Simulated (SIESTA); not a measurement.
The system is SnS.

```
CELL_PARAMETERS angstrom
11.20000 0.00000 0.00000
0.00000 3.98700 0.00000
0.00000 0.00000 4.33400
ATOMIC_POSITIONS crystal
Sn 0.88060 0.75000 0.88020
Sn 0.61940 0.25000 0.38020
Sn 0.38060 0.75000 0.61980
Sn 0.11940 0.25000 0.11980
S 0.14920 0.75000 0.52070
S 0.35080 0.25000 0.02070
S 0.64920 0.75000 0.97930
S 0.85080 0.25000 0.47930
```

Base run:

- Program: SIESTA 5.4.2
- Functional: RPBE
- Potentials or basis: PseudoDojo 0.4 standard (PBE files)
- Basis: DZP (energy shift 0.002 Ry)
- Grid cutoff: 500 Ry
- Energy shift: 0.002 Ry
- k mesh: 3 × 7 × 6
- Occupations: fermi-dirac, width 0.05 eV
- Spin: no spin polarisation

Its results: band gap on the k mesh 0.98 eV, indirect (least direct gap 1.02 eV); pressure 5.5 GPa; largest force 0.485 eV/Å.

Task: After a change of settings the same cell gave: band gap on the k mesh 0.96 eV, indirect (least direct gap 1.01 eV); pressure 2.0 GPa; largest force 0.464 eV/Å. Which change was it?
A. functional from RPBE to vdW-DF-cx
B. functional from RPBE to PW86PBE
C. functional from RPBE to PBE; potentials or basis from PseudoDojo 0.4 standard (PBE files) to SG15 1.2 NC or PseudoDojo by element (PBE files)
D. functional from RPBE to SOGGA; potentials or basis from PseudoDojo 0.4 standard (PBE files) to PseudoDojo 0.4 standard (PBEsol files)

Result: A.

Caveats: semicore shells carry a single zeta, which can move pressures by several GPa and volumes by a few percent; the potentials were made for another functional, which shifts forces and pressure; spin-orbit coupling is left out, which moves the levels of the heavy elements; the mesh misses the band edges, which the band path finds closer together; the basis of atomic orbitals isn't converged, which shifts pressures, moduli and gaps.

Wall times with 8 atoms in the input: PBE band structure, 2 min; PW86PBE band structure, 2.3 min; SOGGA band structure, 2.3 min; RPBE band structure, 2.4 min; vdW-DF-cx band structure, 3.3 min. They ran on one thread of Arm Neoverse V1. Launch command of the longest: `siesta SnS.fdf > SnS.out 2>&1`. The times give a sense of scale, and aren't a controlled comparison. The hosts were shared with other jobs, which can slow a run.
